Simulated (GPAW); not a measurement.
PtSe2 (Sudovikovite):

```xyz
3
Lattice="3.7240 0.0000 0.0000 -1.8620 3.2251 0.0000 0.0000 0.0000 5.0620" Properties=species:S:1:pos:R:3 pbc="T T T"
Pt    0.0000    0.0000    0.0000
Se    1.8620    1.0750    3.7965
Se    0.0000    2.1501    1.2655
```

* Program: GPAW 26.7.0
* Task: relaxation of cell and atoms
* Functional: PW91
* Dispersion: D3(BJ)
* Potentials or basis: PAW data sets generated in the run's folder for this functional
* Cutoff: 600 eV
* Basis: pw
* k mesh: 6 × 6 × 4
* Occupations: fermi-dirac, width 0.05 eV
* Spin: no spin polarisation

At the start: pressure 4.8 GPa; volume 20.27 Å³/atom.

**Question.** Where does the relaxation end?

**Answer.** Over 12 steps the energy falls by 16.7 meV/atom; space group P-3m1 (No. 164, to 0.05 Å).

The path:
| step | energy change (eV) | largest force (eV/Å) | pressure (GPa) | volume (Å³) |
| --- | --- | --- | --- | --- |
| 1 | 0.0000 | 0.6459 | 4.79 | 60.80 |
| 2 | -0.0232 | 0.4304 | 2.97 | 61.32 |
| 3 | -0.0411 | 0.0595 | -0.10 | 62.28 |
| 4 | -0.0414 | 0.0339 | -0.31 | 62.32 |
| 5 | -0.0424 | 0.0101 | -0.64 | 62.31 |
| 6 | -0.0443 | 0.0665 | -1.01 | 62.13 |
| 7 | -0.0472 | 0.1178 | -1.14 | 61.61 |
| 8 | -0.0492 | 0.1033 | -0.75 | 61.08 |
| 9 | -0.0502 | 0.0333 | -0.09 | 60.73 |
| 10 | -0.0502 | 0.0086 | 0.05 | 60.73 |
| 11 | -0.0502 | 0.0073 | 0.05 | 60.74 |
| 12 | -0.0502 | 0.0039 | 0.01 | 60.79 |

Final structure:
```cif
data_structure
_symmetry_space_group_name_H-M 'P 1'
_symmetry_Int_Tables_number 1
_cell_length_a 3.7762
_cell_length_b 3.7762
_cell_length_c 4.9224
_cell_angle_alpha 90.000
_cell_angle_beta 90.000
_cell_angle_gamma 120.000
_cell_volume 60.79
loop_
_atom_site_label
_atom_site_type_symbol
_atom_site_fract_x
_atom_site_fract_y
_atom_site_fract_z
_atom_site_occupancy
Pt1 Pt 0.00000 0.00000 0.00000 1
Se1 Se 0.66667 0.33333 0.73812 1
Se2 Se 0.33333 0.66667 0.26188 1
```

Caveat: the real-space grid changes only in steps as the cell moves; pairwise dispersion overbinds metals, which lowers pressure and volume.

Time and hardware: the PW91+D3(BJ) cell relaxation behind this (3 atoms in its input) needed 4.6 min on one thread of Arm Neoverse V1. The host was shared with other jobs.
